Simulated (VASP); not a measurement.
# GaP (P6_3mc) in VASP: further runs

Aim: see how the results for GaP move with the level of theory and the settings. Levels: revPBE+D3, revPBE+D3(BJ). Tasks: relaxation of cell and atoms.

All numbers are computed with VASP 6.6.1; they aren't measurements. Logs are shortened: lines on timing, memory, paths and dates and some standing lists are left out, and cuts for length are marked.

## 1. Starting point

Symmetry: P6_3mc, No. 186, hexagonal system. Conventional cell: a = 3.842 Å, b = 3.842 Å, c = 6.333 Å, α = 90.00°, β = 90.00°, γ = 120.00°. Ga (site symmetry 3m) is surrounded by 4 P at 2.36 to 2.37 Å. Around P (site symmetry 3m) lie 4 Ga at 2.36 to 2.37 Å.

Measurements of this composition are mostly on another form, of space group No. 216.

## 2. Relaxation of cell and atoms, revPBE+D3

INCAR reads:

```
SYSTEM = GaP
PREC = Accurate ; ENCUT = 600
EDIFF = 1E-7 ; ISMEAR = -1
SIGMA = 0.05 ; LREAL = .False.
LASPH = .True. ; NELM = 60
ALGO = Normal ; ISIF = 3
LWAVE = .False. ; LCHARG = .False.
GGA = RE ; IVDW = 11
IBRION = 2 ; NSW = 40
EDIFFG = -0.02
```

KPOINTS reads:

```
Automatic mesh
0
Gamma
  8 8 4
  0 0 0
```

POSCAR reads:

```
GaP
1.0
    3.8417188846      0.0000000000      0.0000000000
   -1.9208594423      3.3270261483      0.0000000000
    0.0000000000      0.0000000000      6.3329327300
Ga P
2 2
Direct
    0.3333333333      0.6666666667      0.0000544900
    0.6666666667      0.3333333333      0.5000544900
    0.3333333333      0.6666666667      0.3739455100
    0.6666666667      0.3333333333      0.8739455100
```

Potentials or basis: VASP PAW PBE potentials, release 64 (Ga_d, P).

Run with:

```
$ cat potpaw_PBE.64/Ga_d/POTCAR potpaw_PBE.64/P/POTCAR > POTCAR
$ mpirun -np 1 vasp_std > vasp.out
```

OUTCAR:

```text
SYSTEM = GaP
   PREC = Accurate
   ENCUT = 600
   EDIFF = 1E-7
   ISMEAR = -1
   LREAL = .False.
   LASPH = .True.
   NELM = 60
   ISIF = 3
   GGA = RE
   IVDW = 11
   IBRION = 2
   NSW = 40
   EDIFFG = -0.02
 IVDW          = 11

 ion  position               nearest neighbor table
   1  0.333  0.667  0.000-   4 2.36   4 2.36   4 2.36   3 2.37
   2  0.667  0.333  0.500-   3 2.36   3 2.36   3 2.36   4 2.37
   3  0.333  0.667  0.374-   2 2.36   2 2.36   2 2.36   1 2.37
   4  0.667  0.333  0.874-   1 2.36   1 2.36   1 2.36   2 2.37

  LATTYP: Found a hexagonal cell.
 ALAT       =     3.8417188846
 C/A-ratio  =     1.6484633364

  Lattice vectors:

 A1 = (   3.8417188846,   0.0000000000,   0.0000000000)
 A2 = (  -1.9208594423,   3.3270261483,   0.0000000000)
 A3 = (   0.0000000000,   0.0000000000,   6.3329327300)

Analysis of symmetry for initial positions (statically):
=====================================================================
 Subroutine PRICEL returns:
 Original cell was already a primitive cell.

 Routine SETGRP: Setting up the symmetry group for a
 hexagonal supercell.

 Subroutine GETGRP returns: Found 12 space group operations
 (whereof  6 operations were pure point group operations)
 out of a pool of 24 trial point group operations.

The static configuration has the point symmetry C_3v.
 The point group associated with its full space group is C_6v.

Analysis of symmetry for dynamics (positions and initial velocities):
=====================================================================
 Subroutine PRICEL returns:
 Original cell was already a primitive cell.

 Routine SETGRP: Setting up the symmetry group for a
 hexagonal supercell.

 Subroutine GETGRP returns: Found 12 space group operations
 (whereof  6 operations were pure point group operations)
 out of a pool of 24 trial point group operations.

The dynamic configuration has the point symmetry C_3v.
 The point group associated with its full space group is C_6v.

 Subroutine INISYM returns: Found 12 space group operations
 (whereof  6 operations are pure point group operations),
 and found     1 'primitive' translations

----------------------------------------------------------------------------------------

                                     Primitive cell

  volume of cell :      80.9444

  direct lattice vectors                    reciprocal lattice vectors
     3.841718885  0.000000000  0.000000000     0.260300150  0.150284361  0.000000000
    -1.920859442  3.327026148  0.000000000     0.000000000  0.300568723  0.000000000
     0.000000000  0.000000000  6.332932730     0.000000000  0.000000000  0.157904725

  length of vectors
     3.841718885  3.841718885  6.332932730     0.300568723  0.300568723  0.157904725

  position of ions in fractional coordinates (direct lattice)
     0.333333333  0.666666667  0.000054490
     0.666666667  0.333333333  0.500054490
     0.333333333  0.666666667  0.373945510
     0.666666667  0.333333333  0.873945510

  ion indices of the primitive-cell ions
   primitive index   ion index
                 1           1
                 2           2
                 3           3
                 4           4

----------------------------------------------------------------------------------------

 KPOINTS: Automatic mesh

Automatic generation of k-mesh.
 Grid dimensions read from file:
 generate k-points for:    8    8    4

 Generating k-lattice:

  Cartesian coordinates                     Fractional coordinates (reciprocal lattice)
     0.032537519  0.018785545  0.000000000     0.125000000 -0.000000000  0.000000000
     0.000000000  0.037571090  0.000000000     0.000000000  0.125000000  0.000000000
     0.000000000  0.000000000  0.039476181     0.000000000  0.000000000  0.250000000

  Length of vectors
     0.037571090  0.037571090  0.039476181

  Shift w.r.t. Gamma in fractional coordinates (k-lattice)
     0.000000000  0.000000000  0.000000000

 Subroutine IBZKPT returns following result:
 ===========================================

 Found     30 irreducible k-points:

 Following reciprocal coordinates:
            Coordinates               Weight
  0.000000  0.000000  0.000000      1.000000
  0.125000  0.000000  0.000000      6.000000
  0.250000  0.000000  0.000000      6.000000
  0.375000  0.000000  0.000000      6.000000
  0.500000  0.000000  0.000000      3.000000
  0.125000  0.125000  0.000000      6.000000
[... 16 lines left out ...]
  0.250000  0.000000  0.500000      6.000000
  0.375000  0.000000  0.500000      6.000000
 [... further k-points ...]
   k-points           NKPTS =     30   k-points in BZ     NKDIM =     30   number of bands    NBANDS=     22
   number of dos      NEDOS =    301   number of ions     NIONS =      4
   total plane-waves  NPLWV =  55296
   dimension x,y,z NGX =    32 NGY =   32 NGZ =   54
   dimension x,y,z NGXF=    64 NGYF=   64 NGZF=  108
   ions per type =               2   2
   NGX,Y,Z   is equivalent  to a cutoff of  13.85, 13.85, 14.18 a.u.
   NGXF,Y,Z  is equivalent  to a cutoff of  27.70, 27.70, 28.35 a.u.
 SYSTEM =  GaP
   PREC   = accura    normal or accurate (medium, high low for compatibility)
   ISTART =      0    job   : 0-new  1-cont  2-samecut
   ICHARG =      2    charge: 1-file 2-atom 10-const
   ISPIN  =      1    spin polarized calculation?
   LNONCOLLINEAR =      F non collinear calculations
   LSORBIT =      F    spin-orbit coupling
   LASPH  =      T    aspherical Exc in radial PAW
   ENCUT  =  600.0 eV  44.10 Ry    6.64 a.u.   7.67  7.67 12.65*2*pi/ulx,y,z
   NELM   =     60;   NELMIN=  2; NELMDL= -5     # of ELM steps
   EDIFF  = 0.1E-06   stopping-criterion for ELM
   LREAL  =      F    real-space projection
   EDIFFG = -.2E-01   stopping-criterion for IOM
   NSW    =     40    number of steps for IOM
   IBRION =      2    ionic relax: 0-MD 1-quasi-New 2-CG
   NFREE  =      1    steps in history (QN), initial steepest desc. (CG)
   ISIF   =      3    stress and relaxation
   ISYM   =      2    0-nonsym 1-usesym 2-fastsym
   POTIM  = 0.5000    time-step for ionic-motion
   TEBEG  =    0.0;   TEEND  =   0.0 temperature during run
   PSTRESS=    0.0 pullay stress
   NELECT =      36.0000    total number of electrons
   NUPDOWN=      -1.0000    fix difference up-down
   EMIN   =  10.00;   EMAX   =-10.00  energy-range for DOS
   EFERMI =   0.00;   METHOD = LEGACY
   ISMEAR =    -1;   SIGMA  =   0.05  broadening in eV -4-tet -1-fermi 0-gaus
   EFERMI_NEDOS =   21; number of points for ismear=-14 and -15
   IALGO  =     38    algorithm
   IMIX   =      4    mixing-type and parameters
     AMIX     =   0.40;   BMIX     =  1.00
     AMIX_MAG =   1.60;   BMIX_MAG =  1.00
  volume/ion in A,a.u.               =      20.24       136.56
  Fermi-wavevector in a.u.,A,eV,Ry     =   1.249626  2.361451 21.246389  1.561566
  Thomas-Fermi vector in A             =   2.383658
   LORBIT       =      0    0 simple, 1 ext, 2 COOP (PROOUT), +10 PAW based schemes
   GGA     = RE    functional components
   LHFCALC =     F    Hartree Fock is set to
   AEXX    =    0.0000 exact exchange contribution
   IVDW    =    11    specifies the selected vdW correction
   LEPSILON=     F    determine dielectric tensor
   LRPA    =     F    only Hartree local field effects (RPA)
 conjugate gradient relaxation of ions
 non-spin polarized calculation
  energy-cutoff  :      600.00
  volume of cell :       80.94
 maximum number of plane-waves:      2743
 NGX is ok and might be reduce to    32
   NGX = 15   NGY = 15   NGZ = 25

--------------------------------------- Ionic step        1  -------------------------------------------

 number of electron      36.0000003 magnetization

 Free energy of the ion-electron system (eV)
  ---------------------------------------------------
  ext. energy  EPLUGINS =         0.00000000
  ---------------------------------------------------
  free energy    TOTEN  =       -17.02385696 eV

  energy without entropy =      -17.02385695  energy(sigma->0) =      -17.02385695

------------------------ aborting loop because EDIFF is reached ----------------------------------------

 Edisp (eV)   -1.48837

 E8    (eV) :    -0.6351

  FORCE on cell =-STRESS in cart. coord.  units (eV):
  Direction    XX          YY          ZZ          XY          YZ          ZX
  --------------------------------------------------------------------------------------
  -------------------------------------------------------------------------------------
  Total       0.40936     0.40936     0.61249     0.00000     0.00000    -0.00000
  in kB       8.10278     8.10278    12.12336     0.00000     0.00000    -0.00000
  external pressure =        9.44 kB  Pullay stress =        0.00 kB
[... 107 lines left out ...]
  energy  without entropy=      -18.5152122126  energy(sigma->0) =      -18.51521222

--------------------------------------- Ionic step        4  -------------------------------------------

 number of electron      36.0000007 magnetization

 Free energy of the ion-electron system (eV)
  ---------------------------------------------------
  ext. energy  EPLUGINS =         0.00000000
  ---------------------------------------------------
  free energy    TOTEN  =       -17.04331412 eV

  energy without entropy =      -17.04331411  energy(sigma->0) =      -17.04331411

 E-fermi :   5.4410     XC(G=0):  -9.6517

 val. band max:        4.7145858587   @ k =   0.0000   0.0000   0.0000
 cond. band min:       6.1449219876   @ k =   0.0000   0.0000   0.0000
 fundamental gap:      1.4303361290
 Fermi energy:         5.4409532252

 k-point     1 :       0.0000    0.0000    0.0000
  band No.  band energies     occupation
      1      -9.9999      2.00000
      2      -9.9226      2.00000
      3      -9.9181      2.00000
      4      -9.9181      2.00000
      5      -9.9042      2.00000
      6      -9.9042      2.00000
[... 574 lines left out ...]
      6      -9.8839      2.00000
[... 14 lines left out ...]
     21       8.2314      0.00000
     22       8.2314      0.00000

 [... further k-points ...]

------------------------ aborting loop because EDIFF is reached ----------------------------------------

 Edisp (eV)   -1.47200

 E8    (eV) :    -0.6286

  FORCE on cell =-STRESS in cart. coord.  units (eV):
  Direction    XX          YY          ZZ          XY          YZ          ZX
  --------------------------------------------------------------------------------------
  -------------------------------------------------------------------------------------
  Total      -0.01708    -0.01708     0.01816     0.00000    -0.00000     0.00000
  in kB      -0.33423    -0.33423     0.35548     0.00000    -0.00000     0.00000
  external pressure =       -0.10 kB  Pullay stress =        0.00 kB
[... 19 lines left out ...]
  FREE ENERGIE OF THE ION-ELECTRON SYSTEM (eV)
  ---------------------------------------------------
  free  energy   TOTEN  =       -18.5153142700 eV

  energy  without entropy=      -18.5153142568  energy(sigma->0) =      -18.51531426

 reached required accuracy - stopping structural energy minimisation
```

Wall time 99 s (1 thread of Intel Xeon 6975P-C (Granite Rapids), shared host); peak memory 0.27 GiB.

Results:

* Free energy: -18.5153 eV
* Relaxed volume: 20.47 Å³/atom
* Relaxed cell: a = 3.853 Å, b = 3.853 Å, c = 6.368 Å, α = 90.00°, β = 90.00°, γ = 120.00°
* Space group after relaxing (to 0.05 Å): P6_3mc (No. 186)
* Energy gained by relaxing: 0.8 meV/atom
* Ionic steps: 4
* Pressure after relaxing: 0.0 GPa
* Largest force after relaxing: 0.010 eV/Å
* Band gap on the k mesh: 1.43 eV, direct
* Dispersion energy per atom: -0.368 eV

Forces in eV/Å, atoms in the order of the input:
```
Ga   0.000  0.000  0.010
Ga   0.000  0.000  0.010
P    0.000  0.000 -0.010
P    0.000  0.000 -0.010
```

Step by step:
| step | energy change (eV) | largest force (eV/Å) | pressure (GPa) | volume (Å³) |
| --- | --- | --- | --- | --- |
| 1 | 0.0000 | 0.0409 | 0.94 | 80.94 |
| 2 | -0.0023 | 0.0127 | -0.47 | 82.35 |
| 3 | -0.0030 | 0.0220 | -0.03 | 81.89 |
| 4 | -0.0031 | 0.0096 | -0.01 | 81.87 |

Final structure:
```cif
data_structure
_symmetry_space_group_name_H-M 'P 1'
_symmetry_Int_Tables_number 1
_cell_length_a 3.8529
_cell_length_b 3.8529
_cell_length_c 6.3678
_cell_angle_alpha 90.000
_cell_angle_beta 90.000
_cell_angle_gamma 120.000
_cell_volume 81.87
loop_
_atom_site_label
_atom_site_type_symbol
_atom_site_fract_x
_atom_site_fract_y
_atom_site_fract_z
_atom_site_occupancy
Ga1 Ga 0.33333 0.66667 0.00043 1
Ga2 Ga 0.66667 0.33333 0.50043 1
P1 P 0.33333 0.66667 0.37357 1
P2 P 0.66667 0.33333 0.87357 1
```

Levels at points of the mesh, in eV from the valence-band top:
| k point | band 14 | band 15 | band 16 | band 17 | band 18 | band 19 | band 20 | band 21 | band 22 |
| --- | --- | --- | --- | --- | --- | --- | --- | --- | --- |
| (0.00, 0.00, 0.00) | -1.21 | -1.21 | -0.21 | 0.00 | 0.00 | 1.43 | 1.83 | 3.68 | 3.68 |
| (0.50, 0.00, 0.00) | -5.61 | -4.14 | -2.70 | -2.43 | -1.19 | 1.61 | 2.88 | 3.84 | 4.64 |
| (0.00, 0.00, 0.50) | -4.00 | -0.69 | -0.69 | -0.69 | -0.69 | 2.19 | 2.19 | 4.44 | 4.44 |
| (0.50, 0.00, 0.50) | -6.63 | -2.17 | -2.17 | -2.07 | -2.07 | 1.74 | 1.74 | 3.09 | 3.09 |

Caveat: the PAW data sets were made with another functional, which shifts forces and pressure a little.

## 3. Relaxation of cell and atoms, revPBE+D3(BJ)

INCAR reads:

```
SYSTEM = GaP
PREC     = Accurate       ! precision mode
ENCUT    = 600            ! plane-wave cutoff, eV
EDIFF    = 1E-6           ! SCF threshold, eV
ISMEAR   = -1             ! smearing method
SIGMA    = 0.05           ! smearing width, eV
LREAL    = .FALSE.        ! projectors in reciprocal space
LASPH    = .TRUE.         ! aspherical terms in the spheres
NELM     = 60             ! most SCF steps
ALGO     = Fast           ! electronic algorithm
ISIF     = 3              ! what is computed and relaxed
LWAVE    = .FALSE.        ! write WAVECAR
LCHARG   = .FALSE.        ! write CHGCAR
GGA      = RE             ! functional
IVDW     = 12             ! dispersion correction
IBRION   = 2              ! ionic algorithm
NSW      = 40             ! ionic steps
EDIFFG   = -0.01          ! ionic threshold
```

KPOINTS reads:

```
regular mesh
0
G
  8 8 4
  0 0 0
```

POSCAR is that of step 2.

Potentials or basis: VASP PAW PBE potentials, release 64 (Ga_d, P).

Run with:

```
$ cat potpaw_PBE.64/Ga_d/POTCAR potpaw_PBE.64/P/POTCAR > POTCAR
$ mpirun -np 1 vasp_std > vasp.out
```

Run time: 5.3 min. Hardware: 1 thread of Intel Xeon 6975P-C (Granite Rapids), shared host; peak memory 0.27 GiB.

The run converged. Its results:

```
Free energy                            : -19.4658 eV
Relaxed volume                         : 19.88 Å³/atom
Relaxed cell                           : a = 3.816 Å, b = 3.816 Å, c = 6.304 Å, α = 90.00°, β = 90.00°, γ = 120.00°
Space group after relaxing (to 0.05 Å) : P6_3mc (No. 186)
Energy gained by relaxing              : 1.7 meV/atom
Ionic steps                            : 15
Pressure after relaxing                : 0.0 GPa
Largest force after relaxing           : 0.007 eV/Å
Band gap on the k mesh                 : 1.50 eV, direct
Dispersion energy per atom             : -0.621 eV
```

Forces on the atoms (eV/Å):
```
Ga   0.000  0.000 -0.007
Ga   0.000  0.000 -0.007
P    0.000  0.000  0.007
P    0.000  0.000  0.007
```

The path:
| step | energy change (eV) | largest force (eV/Å) | pressure (GPa) | volume (Å³) |
| --- | --- | --- | --- | --- |
| 1 | 0.0000 | 0.0129 | -1.44 | 80.94 |
| 2 | -0.0052 | 0.0130 | 0.65 | 78.83 |
| 3 | -0.0068 | 0.0149 | -0.01 | 79.49 |
| 4 | -0.0068 | 0.0133 | 0.09 | 79.46 |
| 5 | -0.0068 | 0.0054 | 0.20 | 79.59 |
| 6 | -0.0061 | 0.0205 | 0.46 | 79.97 |
| 7 | -0.0010 | 0.0730 | -1.28 | 80.73 |
| 8 | -0.0054 | 0.0320 | -0.95 | 80.12 |
| 9 | -0.0059 | 0.0233 | -0.65 | 80.01 |
| 10 | -0.0060 | 0.0183 | -0.46 | 79.98 |
| 11 | -0.0062 | 0.0175 | -0.33 | 79.92 |
| 12 | -0.0066 | 0.0122 | -0.28 | 79.75 |
| 13 | -0.0068 | 0.0022 | 0.17 | 79.41 |
| 14 | -0.0068 | 0.0111 | -0.02 | 79.53 |
| 15 | -0.0068 | 0.0071 | 0.02 | 79.51 |

Final structure:
```
Ga P
1.0
     3.81632    0.00000    0.00000
    -1.90816    3.30503    0.00000
     0.00000    0.00000    6.30392
Ga P
2 2
Cartesian
  0.0000 2.2034 0.0027
  1.9082 1.1017 3.1546
  0.0000 2.2034 2.3550
  1.9082 1.1017 5.5070
```

Levels at points of the mesh, in eV from the valence-band top:
| k point | band 14 | band 15 | band 16 | band 17 | band 18 | band 19 | band 20 | band 21 | band 22 |
| --- | --- | --- | --- | --- | --- | --- | --- | --- | --- |
| (0.00, 0.00, 0.00) | -1.26 | -1.26 | -0.22 | 0.00 | 0.00 | 1.50 | 2.07 | 3.66 | 3.66 |
| (0.50, 0.00, 0.00) | -5.72 | -4.29 | -2.80 | -2.54 | -1.23 | 1.57 | 2.97 | 3.83 | 4.63 |
| (0.00, 0.00, 0.50) | -4.07 | -0.72 | -0.72 | -0.72 | -0.72 | 2.28 | 2.28 | 4.44 | 4.44 |
| (0.50, 0.00, 0.50) | -6.78 | -2.24 | -2.24 | -2.15 | -2.15 | 1.75 | 1.75 | 3.05 | 3.05 |

Caveat: the PAW data sets were made with another functional, which shifts forces and pressure a little.

## 4. For comparison

An earlier run on the cell as given: functional PBEsol; potentials or basis VASP PAW PBE potentials, release 64 (Ga_d, P); cutoff 520 eV; k mesh 8 × 8 × 4; occupations fermi-dirac, width 0.05 eV; no spin polarisation.

- Pressure: -0.7 GPa
- Band gap on the k mesh: 1.28 eV, direct

## 5. The runs side by side

```csv
task,level,cell,cutoff (eV),ladder,gap on the mesh (eV),pressure (GPa),relaxed volume (Å³/atom),largest force (eV/Å)
relaxation of cell and atoms,revPBE+D3,relaxed,600,-,1.43,0.0,20.47,0.01
relaxation of cell and atoms,revPBE+D3(BJ),relaxed,600,-,1.50,0.0,19.88,0.01
single point,PBEsol,as given,520,free,1.28,-0.7,-,-
```

Alike in all rows: potentials or basis VASP PAW PBE potentials, release 64 (Ga_d, P); no spin polarisation; k mesh 8 × 8 × 4; smearing fermi-dirac 0.05 eV.

Caveats: the PAW data sets were made with another functional, which shifts forces and pressure a little.

Absolute energies hang on the potentials; compare differences alone.
